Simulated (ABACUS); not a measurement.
A run of ABACUS 3.10.1:

Contents of INPUT:

```
INPUT_PARAMETERS
suffix              GaAs
calculation         nscf
basis_type          lcao
pseudo_dir          ./
orbital_dir         ./
symmetry            -1
dft_functional      pbe
ecutwfc             100.0
pseudo_rcut         7
nspin               1
nbands              24
ks_solver           genelpa
smearing_method     fd
smearing_sigma      0.00367493
scf_thr             1e-07
scf_nmax            100
mixing_type         broyden
mixing_beta         0.7
init_chg            file
out_band            1
```

STRU

```
ATOMIC_SPECIES
As 74.9216 As.upf
Ga 69.7230 Ga.upf

NUMERICAL_ORBITAL
As_confined-atom_7au_2s2p2d.orb
Ga_confined-atom_8au_2s2p2d.orb

LATTICE_CONSTANT
1.8897261246

LATTICE_VECTORS
2.6750630000 0.0000000000 0.0000000000
0.0000000000 5.2694780000 0.0000000000
0.0000000000 0.0000000000 2.8221000000

ATOMIC_POSITIONS
Direct

As
0.0
1
0.0000000000 0.0000000000 0.0006130000 1 1 1

Ga
0.0
1
0.0000000000 0.5000000000 0.6493870000 1 1 1
```

Contents of KPT:

```
K_POINTS
16
Line
0.00000000 0.00000000 0.00000000 10 // G
-0.50000000 0.00000000 0.00000000 10 // X
-0.50000000 0.00000000 -0.50000000 10 // S
0.00000000 0.00000000 -0.50000000 10 // Y
0.00000000 0.00000000 0.00000000 10 // G
0.00000000 -0.50000000 0.00000000 10 // Z
-0.50000000 -0.50000000 0.00000000 10 // U
-0.50000000 -0.50000000 -0.50000000 10 // R
0.00000000 -0.50000000 -0.50000000 10 // T
0.00000000 -0.50000000 0.00000000 1 // Z
0.00000000 0.00000000 -0.50000000 10 // Y
0.00000000 -0.50000000 -0.50000000 1 // T
-0.50000000 -0.50000000 0.00000000 10 // U
-0.50000000 0.00000000 0.00000000 1 // X
-0.50000000 0.00000000 -0.50000000 10 // S
-0.50000000 -0.50000000 -0.50000000 1 // R
```

Potentials or basis: PseudoDojo NC FR 0.4 PBE standard, DZP LCAO (the cutoffs set its grid).

Command:

```bash
$ OMP_NUM_THREADS=1 mpirun -np 4 abacus > log
```

Hardware: 4 MPI ranks on AMD EPYC 7R43 64-Core Processor (Zen 3), on a shared host.

Estimate the wall time of this run.

Wall time 3.8 s on 4 MPI ranks on AMD EPYC 7R43 64-Core Processor (Zen 3), on a shared host, peak memory 0.44 GiB a rank. Counts: scf iterations 1, k points 124, bands 24, basis 36, ranks 4.
